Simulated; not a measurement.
MgRh: course of a relaxation

The calculation used an electronic-structure code, DFT r2SCAN, scalar-relativistic, plane waves, PAW. Settings: 500 eV cutoff, 16×16×16 k-mesh, Gaussian smearing of 0.10 eV, no spin polarisation.

What was changed: biaxial strain in the a-b plane, c and atoms relaxed: -3.0 %.

Command:

```bash
dft run input.yaml --threads 1 --pin off --max-ram 2560MiB --backend cpu --events-out ev --progress --plain --runs-dir out
```

Input:

```yaml
crystal:
  lattice:
    - [2.9976508071, 0.0, 0.0]
    - [0.0, 2.9976508071, 0.0]
    - [0.0, 0.0, 3.1459881667]
  atoms:
    - { symbol: Mg, position: [0.0, 0.0, 0.0] }
    - { symbol: Rh, position: [0.5, 0.5, 0.5] }
basis:
  ecutwfc: 500
kpoints:
  mp_grid: { grid: [16, 16, 16] }
hamiltonian:
  xc: r2scan
scf:
  occupations: { method: gaussian, width: 0.1 }
output:
  forces: true
  stress: true
  eigenvalues: true
relax:
  adjacent_minimum: "off"
  f_tol: 0.008
  max_steps: 40
  cell: { stress_tol: 0.015, fix: [a, b, gamma] }
```

F is the free energy. Steps run on the plane waves of an earlier cell, but the last one, and at times one on the way, on a freshly chosen basis, so a repeated geometry can differ a little in energy. The held parts of the cell keep their stress, so P needn't end at zero.

Steps:

```csv
step,F − F(1) (eV),largest force component (eV/Å),V (Å³/atom),P (GPa)
1,0.0000,0.000,14.135,6.23
2,-0.0043,0.000,14.344,4.13
3,-0.0043,0.000,14.369,3.89
4,-0.0043,0.000,14.370,3.88
5,-0.0045,0.000,14.370,3.88
```

Relaxed structure:

```
CELL_PARAMETERS angstrom
2.99765 0.00000 0.00000
0.00000 2.99765 0.00000
0.00000 0.00000 3.19844
ATOMIC_POSITIONS crystal
Mg 0.00000 0.00000 0.00000
Rh 0.50000 0.50000 0.50000
```

Symmetry: P4/mmm, No. 123, tetragonal system. The conventional cell has a = 2.998 Å, b = 2.998 Å, c = 3.198 Å, α = 90.00°, β = 90.00°, γ = 90.00°. Mg (site symmetry 4/mmm) is surrounded by 8 Rh at 2.66 Å and 4 Mg at 3.00 Å. Rh (site symmetry 4/mmm) is surrounded by 8 Mg at 2.66 Å and 4 Rh at 3.00 Å.

The run converged. Time: 2.1 min on 1 thread of Arm Neoverse V1, with other jobs on the host, peak memory 0.56 GiB.